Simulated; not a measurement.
Input and command of a calculation (plane waves; scalar-relativistic PAW potentials unless the input names others):

```yaml
crystal:
  lattice:
    - [1.9348286633, 1.1170738496, 6.4000802524]
    - [-1.9348286633, 1.1170738496, 6.4000802524]
    - [0.0, -2.2341476991, 6.4000802524]
  atoms:
    - { symbol: Cd, position: [0.0, 0.0, 0.0] }
    - { symbol: Cl, position: [0.2588622811, 0.2588622811, 0.2588622811] }
    - { symbol: Cl, position: [0.7411377189, 0.7411377189, 0.7411377189] }
basis:
  ecutwfc: 500
kpoints:
  mp_grid: { grid: [9, 9, 9] }
hamiltonian:
  xc: r2scan
scf:
  occupations: { method: gaussian, width: 0.02 }
  max_iter: 75
output:
  forces: true
  eigenvalues: true
  stress: true
total_charge: 10
```

```bash
dft run input.yaml --threads 1 --pin off --max-ram 2560MiB --backend cpu --events-out ev --progress --plain --runs-dir out
```

Abridged log:
```
Basis set: ecut = 500 eV, 2111 PW (Γ), FFT grids on a1−a3, a2−a3, a3, exchange–correlation on 120×120×200 points (64 copies of the dense FFT grid, shifted against one another)
Bands: 16, of which v1, the nominal top of the filled ones, is band 12 counted from 1 (11 counted from 0)
Symmetry: 12 space group operations
k-points: 85 of 729
SCF iter   1: F=—  HF=-10747.502878 eV  |F-HF|=—  |Δ(HF+E_count)|=         —  Δρ=7.80e-1  dr2=6.53e2  dr2_τ=1.26e1  ethr=1.77e-3  ⟨swp⟩=25.3  Hψ=23829  notcnv=0
SCF iter   2: F=—  HF=-10410.936797 eV  |F-HF|=—  |Δ(HF+E_count)|=    3.37e2  Δρ=9.52e-2  dr2=6.89e0  dr2_τ=7.13e0  ethr=1.77e-3  ⟨swp⟩=14.0  Hψ=14801  notcnv=0  defer=49
SCF iter   3: F=—  HF=-10431.128203 eV  |F-HF|=—  |Δ(HF+E_count)|=    2.02e1  Δρ=6.46e-1  dr2=5.75e2  dr2_τ=1.67e1  ethr=1.77e-3  ⟨swp⟩=8.7  Hψ=7584  notcnv=0  defer=22  recentre
SCF iter   4: F=—  HF=-10436.185538 eV  |F-HF|=—  |Δ(HF+E_count)|=    5.06e0  Δρ=2.05e-1  dr2=5.21e1  dr2_τ=1.68e0  ethr=1.77e-3  ⟨swp⟩=8.6  Hψ=8467  notcnv=0  defer=11
SCF iter   5: F=—  HF=-10421.005431 eV  |F-HF|=—  |Δ(HF+E_count)|=    1.52e1  Δρ=1.08e-1  dr2=1.80e1  dr2_τ=6.53e-1  ethr=1.77e-3  ⟨swp⟩=5.5  Hψ=5499  notcnv=0  defer=6
SCF iter   6: F=—  HF=-10421.658555 eV  |F-HF|=—  |Δ(HF+E_count)|=   6.53e-1  Δρ=1.18e-1  dr2=1.97e1  dr2_τ=5.55e-1  ethr=1.77e-3  ⟨swp⟩=3.0  Hψ=3330  notcnv=0  defer=12
SCF iter   7: F=—  HF=-10418.379195 eV  |F-HF|=—  |Δ(HF+E_count)|=    3.28e0  Δρ=8.93e-2  dr2=1.14e1  dr2_τ=3.38e-1  ethr=1.77e-3  ⟨swp⟩=4.3  Hψ=4011  notcnv=0  defer=14
SCF iter   8: F=—  HF=-10415.927166 eV  |F-HF|=—  |Δ(HF+E_count)|=    2.45e0  Δρ=4.40e-2  dr2=2.94e0  dr2_τ=9.17e-2  ethr=1.77e-3  ⟨swp⟩=4.4  Hψ=3896  notcnv=0  defer=34
   ...
SCF iter  11: F=—  HF=-10415.463628 eV  |F-HF|=—  |Δ(HF+E_count)|=   3.08e-1  Δρ=4.24e-3  dr2=2.62e-2  dr2_τ=2.88e-4  ethr=1.77e-3  ⟨swp⟩=4.0  Hψ=3178  notcnv=0  defer=17
SCF iter  12: F=—  HF=-10415.464351 eV  |F-HF|=—  |Δ(HF+E_count)|=   7.23e-4  Δρ=5.16e-3  dr2=3.41e-2  dr2_τ=9.73e-4  ethr=1.09e-4  ⟨swp⟩=3.9  Hψ=3022  notcnv=0  defer=25
SCF iter  13: F=—  HF=-10415.461379 eV  |F-HF|=—  |Δ(HF+E_count)|=   2.97e-3  Δρ=1.29e-3  dr2=2.37e-3  dr2_τ=5.50e-5  ethr=1.09e-4  ⟨swp⟩=2.2  Hψ=1775  notcnv=0  defer=16
SCF iter  14: F=—  HF=-10415.461292 eV  |F-HF|=—  |Δ(HF+E_count)|=   8.66e-5  Δρ=6.51e-4  dr2=5.49e-4  dr2_τ=1.65e-5  ethr=9.85e-6  ⟨swp⟩=3.0  Hψ=2034  notcnv=0  defer=18
SCF iter  15: F=—  HF=-10415.461241 eV  |F-HF|=—  |Δ(HF+E_count)|=   5.07e-5  Δρ=6.32e-5  dr2=4.94e-6  dr2_τ=2.64e-7  ethr=2.29e-6  ⟨swp⟩=2.1  Hψ=1655  notcnv=0  defer=14
SCF iter  16: F=—  HF=-10415.461243 eV  |F-HF|=—  |Δ(HF+E_count)|=   1.95e-6  Δρ=3.29e-5  dr2=1.42e-6  dr2_τ=7.55e-8  ethr=2.06e-8  ⟨swp⟩=3.4  Hψ=2426  notcnv=0  defer=14
SCF iter  17: F=—  HF=-10415.461243 eV  |F-HF|=—  |Δ(HF+E_count)|=   7.12e-8  Δρ=1.82e-5  dr2=4.13e-7  dr2_τ=4.18e-9  ethr=5.93e-9  ⟨swp⟩=1.3  Hψ=1409  notcnv=0  defer=14
SCF iter  18: F=-10415.461243 eV  HF=-10415.461243 eV  |F-HF|=4.96e-9  |Δ(HF+E_count)|=   2.42e-8  Δρ=2.36e-6  dr2=6.24e-9  dr2_τ=1.35e-10  ethr=4.17e-10  ⟨swp⟩=9.8  Hψ=10329  notcnv=0
SCF 1 converged in 18 iterations: F = -10415.461243 eV  dr2 = 6.24e-9
SCF converged after 18 iterations
Free energy (F): -10415.461243 eV
Harris-Foulkes:  -10415.461243 eV  (|F-HF|=4.96e-9)
Internal energy: -10415.458362 eV  (E = F + TS)
E sigma→0 (E₀):  -10415.459802 eV
Entropy (-TS):   -0.002881 eV (-0.960 meV/atom)
Fermi energy:    -8.143206 eV
--- Forces (eV/Å), atoms counted from 1 ---
  atom   1  Cd     0.00000000     0.00000000     0.00000000
  atom   2  Cl     0.00000000     0.00000000   -25.55775757
  atom   3  Cl     0.00000000     0.00000000    25.55775757
--- Stress (GPa, compression-positive) ---
      -21.920616       0.000000       0.000000
        0.000000     -21.920616       0.000000
        0.000000       0.000000    -101.792242
  P = ⅓ Tr σ = -48.5445 GPa (-485.445 kbar)
```

Question: What should be changed?

Answer: The fault is a net charge on a solid that should be neutral, 10 electrons a cell too few, offset by a uniform background, so that energy and pressure hang on that convention (total_charge: not typed → 10, the first being the value of the sound run). Setting it back cures it. The run converged all the same, with a total energy on another zero, pressure -48.54 GPa (with the neutralising background of the charged cell), largest force 25.558 eV/Å, no gap on the mesh, so convergence alone doesn't show that an input is right. A reference run on usual settings, whose relaxation ended at this geometry, converged, and the end of its own relaxation has pressure -0.33 GPa, largest force 0.001 eV/Å, gap on the mesh 4.32 eV.

The run took 22 s on 1 thread of Intel(R) Xeon(R) Platinum 8559C (Emerald Rapids), with other jobs on the host, peak memory 0.73 GiB.